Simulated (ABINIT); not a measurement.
Crystal: HgPt.

```
CELL_PARAMETERS angstrom
2.97100 0.00000 0.00000
0.00000 2.97100 0.00000
0.00000 0.00000 3.82500
ATOMIC_POSITIONS crystal
Hg 0.00000 0.00000 0.00000
Pt 0.50000 0.50000 0.50000
```

| Property | Result |
| --- | --- |
| Program | ABINIT 10.8.3 (patched build) |
| Task | single point |
| Functional | PBE |
| Potentials or basis | JTH PAW PBE v2.0 |
| Cutoff | 517 eV |
| k mesh | 9 × 9 × 7 |
| Occupations | fermi-dirac, width 0.05 eV |
| Spin | no spin polarisation |

On this cell: pressure 12.5 GPa; largest force under 0.003 eV/Å; band gap on the k mesh none (metal or under the smearing width).

The same run follows on a disturbed copy (atoms moved at random, drawn with an rms of 0.05 Å):

```
Hg Pt
1.0
     2.97100    0.00000    0.00000
     0.00000    2.97100    0.00000
     0.00000    0.00000    3.82500
Hg Pt
1 1
Direct
  0.01310 0.99052 0.00045
  0.50482 0.49035 0.52249
```

Q: What does the disturbed cell give?

A: The energy (extrapolated to zero smearing) moves by +19.1 meV/atom; pressure 13.3 GPa; largest force 0.885 eV/Å; band gap on the k mesh none (metal or under the smearing width).

Forces on the atoms (eV/Å):
```
Hg  -0.127 -0.003  0.876
Pt   0.127  0.003 -0.876
```

Stress tensor (GPa, compression positive):
```
13.22 -0.01 -0.31
-0.01 13.25 -0.01
-0.31 -0.01 13.40
```

Of two timed runs behind this (PBE single point; inputs of 2 atoms), the shorter took 68 s of wall time and the longer 4.6 min, on one thread of Arm Neoverse V1. Launch command: `abinit run.abi > log 2>&1`. The hosts were shared with other jobs.
